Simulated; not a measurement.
# AgCl (Chlorargyrite): the effect of functional

Crystal: AgCl (Chlorargyrite).

```
Ag Cl
1.0
     0.00000    2.77099    2.77099
     2.77099    0.00000    2.77099
     2.77099    2.77099    0.00000
Ag Cl
1 1
Direct
  0.00000 0.00000 0.00000
  0.50000 0.50000 0.50000
```

The cell isn't the ideal one: volume scaled by 1.04.

Alike in all runs:

| Quantity | Value |
| --- | --- |
| Program | unnamed code |
| Task | single point |
| Potentials or basis | all-electron LAPW, scalar-relativistic |
| Cutoff | 211 eV (chosen from the basis error) |
| Basis error allowed | 0.001 eV/atom |
| k mesh | 8 × 8 × 8 |
| Occupations | fermi-dirac, width 0.05 eV |
| Spin | no spin polarisation |

Task: One run gave: gap on the mesh 0.61 eV; pressure -5.5 GPa. Which functional did it use?
A. r2SCAN
B. PBEsol
C. LDA

Result: C.

| functional | gap on the mesh (eV) | pressure (GPa) |
| --- | --- | --- |
| LDA | 0.61 | -5.5 |
| PBEsol | 0.73 | -2.5 |
| r2SCAN | 1.48 | 0.1 |

A k mesh can miss the band edges.

Runs at the PBE level aren't shown here.

Wall times with 2 atoms in the input: PBEsol single point, 11 s; r2SCAN single point, 14 s; LDA single point, 14 s. They ran on one thread of AMD EPYC 7R43 (Zen 3). The times give a sense of scale, and aren't a controlled comparison. The hosts were shared, so the times are rough. The program was a development build.
